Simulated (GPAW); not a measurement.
# TePb (Fm-3m) in GPAW: notebook

One crystal, TePb, is run at these levels: PBEsol, PBEsol+D3, PBEsol+D3(BJ); tasks: relaxation of cell and atoms.

All numbers are computed with GPAW 26.7.0; they aren't measurements. Logs are shortened: lines on timing, memory, paths and dates and some standing lists are left out, and cuts for length are marked. The log counts tension as positive stress, the text compression.

### 1 The crystal as given

Symmetry: Fm-3m, No. 225, cubic system. The conventional cell has a = 6.462 Å, b = 6.462 Å, c = 6.462 Å, α = 90.00°, β = 90.00°, γ = 90.00°. Pb (site symmetry m-3m) is surrounded by 6 Te at 3.23 Å. Te (site symmetry m-3m) is surrounded by 6 Pb at 3.23 Å.

### 2 Relaxation of cell and atoms, PBEsol

run.py

```python
from ase import Atoms
from ase.filters import FrechetCellFilter
from ase.io import write
from ase.optimize import BFGS
from gpaw import GPAW, PW, setup_paths

setup_paths.insert(0, '.')

atoms = Atoms(['Pb', 'Te'],
              cell=[[0.0, 3.231, 3.231],
                    [3.231, 0.0, 3.231],
                    [3.231, 3.231, 0.0]],
              scaled_positions=[[0.0, 0.0, 0.0],
                                [0.5, 0.5, 0.5]],
              pbc=True)

calc = GPAW(mode=PW(600),
            xc='PBEsol',
            kpts={'size': (7, 7, 7), 'gamma': True},
            occupations={'name': 'fermi-dirac', 'width': 0.05},
            nbands=19,
            convergence={'density': 1e-05, 'forces': 0.0001},
            maxiter=150,
            txt='gpaw.txt')
atoms.calc = calc
opt = BFGS(FrechetCellFilter(atoms), trajectory='relax.traj', logfile='-')
done = opt.run(fmax=0.02, steps=60)
calc.write('gs.gpw')
write('result.traj', atoms)
print('Converged:', done)
print('Cell:', atoms.cell.cellpar().round(4))
print('Volume:', round(atoms.get_volume(), 4))
print(atoms.get_scaled_positions().round(5))
```

Potentials or basis: PAW data sets generated in the run's folder for this functional, pw.

Started as:

```bash
$ gpaw-setup -f PBEsol Pb Te
$ OMP_NUM_THREADS=1 python run.py
```

gpaw.txt:

```text
__  _  _
 | _ |_)|_||  |
 |__||  | ||/\| - 26.7.0

Input parameters:
  mode=PW(ecut=600.0),
  convergence={'density': 1e-05, 'forces': 0.0001},
  kpts=MonkhorstPack(size=(7, 7, 7), gamma=True),
  maxiter=150,
  nbands=19,
  occupations=Occupations(name='fermi-dirac', width=0.05),
  xc=XC(name='PBEsol')

Diagonalizing LCAO Hamiltonian
Converting LCAO to pw mode

                 Te

       Pb

Atoms  # Å, Bohr magnetons
|   | symbol |        x |        y |        z |    initial magnetic moments |
|---|--------|----------|----------|----------|-----------------------------|
| 0 |     Pb | 0.000000 | 0.000000 | 0.000000 | ( 0.0000,  0.0000,  0.0000) |
| 1 |     Te | 3.231000 | 3.231000 | 3.231000 | ( 0.0000,  0.0000,  0.0000) |

Unit cell  # Å
| periodic |        x |        y |        z |  lengths |    angles |
|----------|----------|----------|----------|----------|-----------|
|      yes | 0.000000 | 3.231000 | 3.231000 | 4.569324 | 60.000000 |
|      yes | 3.231000 | 0.000000 | 3.231000 | 4.569324 | 60.000000 |
|      yes | 3.231000 | 3.231000 | 0.000000 | 4.569324 | 60.000000 |

Number of symmetries: 48
Symmetry operations  # r_c * U_cc + t_c -> r_c
|    | kind |            matrix            |
|----|------|------------------------------|
|  0 |  σ   |  1, 0, 0,  1, 0,-1,  1,-1, 0 |
|  1 |  C2  |  1, 0, 0,  1,-1, 0,  1, 0,-1 |
|  2 |  E   |  1, 0, 0,  0, 1, 0,  0, 0, 1 |
|  3 |  σ   |  1, 0, 0,  0, 0, 1,  0, 1, 0 |
|  4 |  C4  |  1, 0,-1,  1, 0, 0,  1,-1, 0 |
|  5 |  S6  |  1, 0,-1,  1,-1, 0,  1, 0, 0 |
|  6 |  σ   |  1, 0,-1,  0, 1,-1,  0, 0,-1 |
|  7 |  C3  |  1, 0,-1,  0, 0,-1,  0, 1,-1 |
|  8 |  S6  |  1,-1, 0,  1, 0, 0,  1, 0,-1 |
|  9 |  C4  |  1,-1, 0,  1, 0,-1,  1, 0, 0 |
| 10 |  C3  |  1,-1, 0,  0,-1, 1,  0,-1, 0 |
| 11 |  σ   |  1,-1, 0,  0,-1, 0,  0,-1, 1 |
| 12 |  σ   |  0, 1, 0,  1, 0, 0,  0, 0, 1 |
| 13 |  C4  |  0, 1, 0,  0, 1,-1, -1, 1, 0 |
[... 235 lines left out ...]
Forces  # eV/Ang
|        x |        y |        z |
|----------|----------|----------|
| -0.00000 | -0.00000 | -0.00000 |  # Pb   0
|  0.00000 |  0.00000 | -0.00000 |  # Te   1

Interpolating wave functions to new cell

                 Te

       Pb

Atoms  # Å, Bohr magnetons
|   | symbol |         x |         y |         z |    initial magnetic moments |
|---|--------|-----------|-----------|-----------|-----------------------------|
| 0 |     Pb | -0.000000 | -0.000000 | -0.000000 | ( 0.0000,  0.0000,  0.0000) |
| 1 |     Te |  3.227596 |  3.227596 |  3.227596 | ( 0.0000,  0.0000,  0.0000) |

Unit cell  # Å
| periodic |        x |         y |         z |  lengths |    angles |
|----------|----------|-----------|-----------|----------|-----------|
|      yes | 0.000000 |  3.227596 |  3.227596 | 4.564510 | 60.000000 |
|      yes | 3.227596 | -0.000000 |  3.227596 | 4.564510 | 60.000000 |
|      yes | 3.227596 |  3.227596 | -0.000000 | 4.564510 | 60.000000 |

Number of symmetries: 48
Symmetry operations  # r_c * U_cc + t_c -> r_c
|    | kind |            matrix            |
|----|------|------------------------------|
|  0 |  σ   |  1, 0, 0,  1, 0,-1,  1,-1, 0 |
|  1 |  C2  |  1, 0, 0,  1,-1, 0,  1, 0,-1 |
|  2 |  E   |  1, 0, 0,  0, 1, 0,  0, 0, 1 |
|  3 |  σ   |  1, 0, 0,  0, 0, 1,  0, 1, 0 |
|  4 |  C4  |  1, 0,-1,  1, 0, 0,  1,-1, 0 |
|  5 |  S6  |  1, 0,-1,  1,-1, 0,  1, 0, 0 |
|  6 |  σ   |  1, 0,-1,  0, 1,-1,  0, 0,-1 |
|  7 |  C3  |  1, 0,-1,  0, 0,-1,  0, 1,-1 |
|  8 |  S6  |  1,-1, 0,  1, 0, 0,  1, 0,-1 |
|  9 |  C4  |  1,-1, 0,  1, 0,-1,  1, 0, 0 |
| 10 |  C3  |  1,-1, 0,  0,-1, 1,  0,-1, 0 |
| 11 |  σ   |  1,-1, 0,  0,-1, 0,  0,-1, 1 |
| 12 |  σ   |  0, 1, 0,  1, 0, 0,  0, 0, 1 |
| 13 |  C4  |  0, 1, 0,  0, 1,-1, -1, 1, 0 |
[... 221 lines left out ...]
Gap: 0.923 eV
Transition (v -> c):
  (s=0, k=19, n=9, [0.43, 0.43, 0.43]) -> (s=0, k=19, n=10, [0.43, 0.43, 0.43])
No difference between direct/indirect transitions

Stress tensor  # eV/Ang^3
|         x |         y |         z |
|-----------|-----------|-----------|
|  0.003541 | -0.000000 | -0.000000 |
| -0.000000 |  0.003541 |  0.000000 |
| -0.000000 |  0.000000 |  0.003541 |

Forces  # eV/Ang
|       x |       y |        z |
|---------|---------|----------|
| 0.00000 | 0.00000 |  0.00000 |  # Pb   0
| 0.00000 | 0.00000 | -0.00000 |  # Te   1

Interpolating wave functions to new cell

                 Te

       Pb

Atoms  # Å, Bohr magnetons
|   | symbol |         x |         y |         z |    initial magnetic moments |
|---|--------|-----------|-----------|-----------|-----------------------------|
| 0 |     Pb | -0.000000 | -0.000000 | -0.000000 | ( 0.0000,  0.0000,  0.0000) |
| 1 |     Te |  3.213426 |  3.213426 |  3.213426 | ( 0.0000,  0.0000,  0.0000) |

Unit cell  # Å
| periodic |        x |         y |         z |  lengths |    angles |
|----------|----------|-----------|-----------|----------|-----------|
|      yes | 0.000000 |  3.213426 |  3.213426 | 4.544471 | 60.000000 |
|      yes | 3.213426 | -0.000000 |  3.213426 | 4.544471 | 60.000000 |
|      yes | 3.213426 |  3.213426 | -0.000000 | 4.544471 | 60.000000 |

Number of symmetries: 48
Symmetry operations  # r_c * U_cc + t_c -> r_c
|    | kind |            matrix            |
|----|------|------------------------------|
|  0 |  σ   |  1, 0, 0,  1, 0,-1,  1,-1, 0 |
|  1 |  C2  |  1, 0, 0,  1,-1, 0,  1, 0,-1 |
|  2 |  E   |  1, 0, 0,  0, 1, 0,  0, 0, 1 |
|  3 |  σ   |  1, 0, 0,  0, 0, 1,  0, 1, 0 |
|  4 |  C4  |  1, 0,-1,  1, 0, 0,  1,-1, 0 |
|  5 |  S6  |  1, 0,-1,  1,-1, 0,  1, 0, 0 |
|  6 |  σ   |  1, 0,-1,  0, 1,-1,  0, 0,-1 |
|  7 |  C3  |  1, 0,-1,  0, 0,-1,  0, 1,-1 |
|  8 |  S6  |  1,-1, 0,  1, 0, 0,  1, 0,-1 |
|  9 |  C4  |  1,-1, 0,  1, 0,-1,  1, 0, 0 |
| 10 |  C3  |  1,-1, 0,  0,-1, 1,  0,-1, 0 |
| 11 |  σ   |  1,-1, 0,  0,-1, 0,  0,-1, 1 |
| 12 |  σ   |  0, 1, 0,  1, 0, 0,  0, 0, 1 |
| 13 |  C4  |  0, 1, 0,  0, 1,-1, -1, 1, 0 |
[... 223 lines left out ...]
Gap: 0.904 eV
Transition (v -> c):
  (s=0, k=19, n=9, [0.43, 0.43, 0.43]) -> (s=0, k=19, n=10, [0.43, 0.43, 0.43])
No difference between direct/indirect transitions

Stress tensor  # eV/Ang^3
|         x |         y |         z |
|-----------|-----------|-----------|
| -0.000067 | -0.000000 |  0.000000 |
| -0.000000 | -0.000067 |  0.000000 |
|  0.000000 |  0.000000 | -0.000067 |

Forces  # eV/Ang
|        x |        y |        z |
|----------|----------|----------|
|  0.00000 | -0.00000 | -0.00000 |  # Pb   0
| -0.00000 | -0.00000 | -0.00000 |  # Te   1

# Writing to gs.gpw (mode='')
```

stdout:

```text
Step          Energy          fmax
BFGS:    0       -8.555188        0.147583
BFGS:    1       -8.556024        0.119058
BFGS:    2       -8.557526        0.002220
Converged: True
Cell: [ 4.5445  4.5445  4.5445 60.     60.     60.    ]
Volume: 66.3644
[[0.  0.  0. ]
 [0.5 0.5 0.5]]
```

It took 59 s on 1 thread of Arm Neoverse V1, shared host; peak memory 0.2 GiB.

What came out:

```
Free energy                            : -8.5575 eV
Relaxed volume                         : 33.18 Å³/atom
Relaxed cell                           : a = 4.544 Å, b = 4.544 Å, c = 4.544 Å, α = 60.00°, β = 60.00°, γ = 60.00°
Space group after relaxing (to 0.05 Å) : Fm-3m (No. 225)
Energy gained by relaxing              : 1.2 meV/atom
Ionic steps                            : 3
Pressure after relaxing                : 0.0 GPa
```

Step by step:
```csv
step,energy change (eV),largest force (eV/Å),pressure (GPa),volume (Å³)
1,0.0000,0.0000,-0.70,67.46
2,-0.0008,0.0000,-0.57,67.25
3,-0.0023,0.0000,0.01,66.36
```

Final structure:
```yaml
crystal:
  lattice:
    - [0.00000, 3.21343, 3.21343]
    - [3.21343, 0.00000, 3.21343]
    - [3.21343, 3.21343, 0.00000]
  atoms:
    - { symbol: Pb, position: [0.00000, 0.00000, 0.00000] }
    - { symbol: Te, position: [0.50000, 0.50000, 0.50000] }
```

Levels at points of the mesh, in eV from the Fermi level:
```
           k point  band 8  band 9  band 10  band 11  band 12  band 13
(0.00, 0.00, 0.00)   -1.78   -1.78    -1.78     3.69     3.69     3.69
```

Caveat: this odd mesh misses L, where the gap lies, so gap, dielectric constants and Born charges aren't listed; the real-space grid changes only in steps as the cell moves. Spin-orbit coupling is left out, which matters for the levels of Pb, Te.

### 3 Relaxation of cell and atoms, PBEsol+D3

Edit run.py of step 2 so:

```diff
@@ -1,2 +1,3 @@
 from ase import Atoms
+from ase.calculators.mixing import SumCalculator
 from ase.filters import FrechetCellFilter
@@ -4,2 +5,3 @@
 from ase.optimize import BFGS
+from dftd3.ase import DFTD3
 from gpaw import GPAW, PW, setup_paths
@@ -24,3 +26,3 @@
             txt='gpaw.txt')
-atoms.calc = calc
+atoms.calc = SumCalculator([calc, DFTD3(method='pbesol', damping='d3zero')])
 opt = BFGS(FrechetCellFilter(atoms), trajectory='relax.traj', logfile='-')
```

Potentials or basis: PAW data sets generated in the run's folder for this functional, pw.

Started as:

```bash
$ gpaw-setup -f PBEsol Pb Te
$ OMP_NUM_THREADS=1 python run.py
```

Run time: 61 s. Hardware: 1 thread of Arm Neoverse V1, shared host; peak memory 0.21 GiB.

It converged, with:

| Item | Value |
| --- | --- |
| Free energy | -9.0099 eV |
| Relaxed volume | 32.50 Å³/atom |
| Relaxed cell | a = 4.513 Å, b = 4.513 Å, c = 4.513 Å, α = 60.00°, β = 60.00°, γ = 60.00° |
| Space group after relaxing (to 0.05 Å) | Fm-3m (No. 225) |
| Energy gained by relaxing | 6.0 meV/atom |
| Ionic steps | 3 |
| Pressure after relaxing | 0.1 GPa |
| Dispersion energy per atom | -0.228 eV |

Step by step:
```tsv
step	energy change (eV)	largest force (eV/Å)	pressure (GPa)	volume (Å³)
1	0.0000	0.0000	-1.58	67.46
2	-0.0043	0.0000	-1.29	66.98
3	-0.0120	0.0000	0.07	64.99
```

Final structure:
```
Pb Te
1.0
     0.00000    3.19110    3.19110
     3.19110    0.00000    3.19110
     3.19110    3.19110    0.00000
Pb Te
1 1
Direct
  0.00000 0.00000 0.00000
  0.50000 0.50000 0.50000
```

Levels at points of the mesh, in eV from the Fermi level:
```csv
k point,band 6,band 7,band 8,band 9,band 10,band 11,band 12,band 13,band 14,band 15
"(0.00, 0.00, 0.00)",-12.68,-5.80,-1.84,-1.84,-1.84,3.73,3.73,3.73,5.35,5.35
```

Caveat: this odd mesh misses L, where the gap lies, so gap, dielectric constants and Born charges aren't listed; the real-space grid changes only in steps as the cell moves.

### 4 Relaxation of cell and atoms, PBEsol+D3(BJ)

Edit run.py of step 3 so:

```diff
@@ -26,3 +26,3 @@
             txt='gpaw.txt')
-atoms.calc = SumCalculator([calc, DFTD3(method='pbesol', damping='d3zero')])
+atoms.calc = SumCalculator([calc, DFTD3(method='pbesol', damping='d3bj')])
 opt = BFGS(FrechetCellFilter(atoms), trajectory='relax.traj', logfile='-')
```

Started as:

```bash
$ gpaw-setup -f PBEsol Pb Te
$ OMP_NUM_THREADS=1 python run.py
```

Wall time 78 s (1 thread of Arm Neoverse V1, shared host); peak memory 0.23 GiB.

The run converged. Its results:

| Property | Result |
| --- | --- |
| Free energy | -9.3954 eV |
| Relaxed volume | 31.78 Å³/atom |
| Relaxed cell | a = 4.479 Å, b = 4.479 Å, c = 4.479 Å, α = 60.00°, β = 60.00°, γ = 60.00° |
| Space group after relaxing (to 0.05 Å) | Fm-3m (No. 225) |
| Energy gained by relaxing | 16.9 meV/atom |
| Ionic steps | 4 |
| Pressure after relaxing | 0.0 GPa |
| Dispersion energy per atom | -0.428 eV |

The path:
```
step  energy change (eV)  largest force (eV/Å)  pressure (GPa)  volume (Å³)
   1              0.0000                0.0000           -2.62        67.46
   2             -0.0118                0.0000           -2.16        66.67
   3             -0.0336                0.0000            0.21        63.27
   4             -0.0338                0.0000           -0.01        63.55
```

Final structure:
```
Pb Te
1.0
     0.00000    3.16735    3.16735
     3.16735    0.00000    3.16735
     3.16735    3.16735    0.00000
Pb Te
1 1
Direct
  0.00000 0.00000 0.00000
  0.50000 0.50000 0.50000
```

Levels at points of the mesh, in eV from the Fermi level:
| k point | band 8 | band 9 | band 10 | band 11 | band 12 | band 13 |
| --- | --- | --- | --- | --- | --- | --- |
| (0.00, 0.00, 0.00) | -1.92 | -1.92 | -1.92 | 3.77 | 3.77 | 3.77 |

Caveat: this odd mesh misses L, where the gap lies, so gap, dielectric constants and Born charges aren't listed; the real-space grid changes only in steps as the cell moves. Spin-orbit coupling is left out, which matters for the levels of Pb, Te.

### 5 Overview

```tsv
level	pressure (GPa)	relaxed volume (Å³/atom)
PBEsol	0.0	33.18
PBEsol+D3	0.1	32.50
PBEsol+D3(BJ)	0.0	31.78
```

Alike in all rows: task relaxation of cell and atoms; potentials or basis PAW data sets generated in the run's folder for this functional, pw; no spin polarisation; cell relaxed; k mesh 7 × 7 × 7; cutoff (eV) 600; smearing fermi-dirac 0.05 eV.

Caveats: the real-space grid changes only in steps as the cell moves.

Absolute energies hang on the potentials; compare differences alone.
